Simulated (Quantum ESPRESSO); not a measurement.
The system is BW.

```xyz
4
Lattice="1.5809 -4.2411 0.0000 1.5809 4.2411 0.0000 0.0000 0.0000 3.0951" Properties=species:S:1:pos:R:3 pbc="T T T"
W     1.5809    3.0145    0.7738
W     1.5809   -3.0145    2.3213
B     1.5809    0.5176    0.7738
B     1.5809   -0.5176    2.3213
```

The cell comes from a database or a generator and needn't be the stable form of this composition.

Base run:

```yaml
Program: Quantum ESPRESSO 7.5
Functional: PBEsol
Potentials_or_basis: GBRV 1.5 PBEsol
Cutoff: 762 eV
Density_cutoff: 6095 eV
k_mesh: 9 × 9 × 9
Occupations: fermi-dirac, width 0.05 eV
Spin: no spin polarisation
Hubbard_terms: W d U = 5 eV
```

Its results: band gap on the k mesh none (metal or under the smearing width); pressure -15.8 GPa; largest force 0.295 eV/Å.

Question: The run is repeated on the same cell with these changes: hubbard terms from W d U = 5 eV to W d U = 2 eV. What comes out?

Answer: Band gap on the k mesh none (metal or under the smearing width); pressure -8.4 GPa; largest force 0.138 eV/Å.

Caveats: U without spin polarisation on a metal has little footing; the U is typed as a test and isn't derived for this compound.

Not every run made on this cell is shown here.

Timing: of two timed runs behind this (PBEsol+U single point; inputs of 4 atoms), the shorter took 84 s of wall time and the longer 88 s, on 2 MPI ranks of Arm Neoverse V2. Launch command: `OMP_NUM_THREADS=1 mpirun -n 2 pw.x -nk 2 -in pw.in > pw.out`. The hosts were shared, so the times are rough.
